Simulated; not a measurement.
# LiGa: distorted cells

All numbers below come from DFT PBE, scalar-relativistic, plane waves, PAW.

Settings: cutoff 420 eV, Γ-centred mesh 12×12×12 on the computed 4-atom cell, Gaussian smearing of 0.10 eV; no spin polarisation.

Reference cell:

```
CELL_PARAMETERS angstrom
0.00000 3.08450 3.08450
3.08450 0.00000 3.08450
3.08450 3.08450 0.00000
ATOMIC_POSITIONS crystal
Li 0.00000 0.00000 0.00000
Li 0.25000 0.25000 0.25000
Ga 0.50000 0.50000 0.50000
Ga 0.75000 0.75000 0.75000
```

Each variant moves atoms of this cell by the vectors given, if any (Å), and then applies a symmetric strain (tensor components, Cartesian axes). The reference cell isn't relaxed at this level. Energies are per atom at zero smearing, counted from the lowest variant. Pressure is positive in compression.

1. strain (xx yy zz yz xz xy, %) 0.16 0.16 0.16 0.00 0.00 0.00
2. strain (xx yy zz yz xz xy, %) -3.58 -3.58 -1.43 -6.00 6.00 -0.60; moves: Li1 (-0.041, -0.021, 0.051); Li2 (-0.021, -0.041, -0.051); Ga3 (0.048, 0.014, -0.003); Ga4 (0.014, 0.048, 0.003)
3. strain (xx yy zz yz xz xy, %) -1.03 -1.03 -1.03 0.00 0.00 0.00
4. strain (xx yy zz yz xz xy, %) 2.31 2.31 2.31 0.00 0.00 0.00
5. strain (xx yy zz yz xz xy, %) 0.86 0.86 0.86 0.00 0.00 0.00

Problem. Order the variants by energy, lowest first.

Solution. 5 (0.0 meV/atom), 4 (0.8 meV/atom), 1 (2.3 meV/atom), 3 (10.8 meV/atom), 2 (148.8 meV/atom). Neighbours within 1 meV/atom are level.

Problem. Order them by pressure, highest first.

Solution. 2 (11.21 GPa), 3 (3.57 GPa), 1 (1.68 GPa), 5 (0.69 GPa), 4 (-1.06 GPa).

Time and hardware: 5 timed runs behind this (PBE single point; inputs of 4 atoms) took 3.8 to 48 s of wall time each (median 4.4 s), on one thread (processor not recorded). The program was a development build.
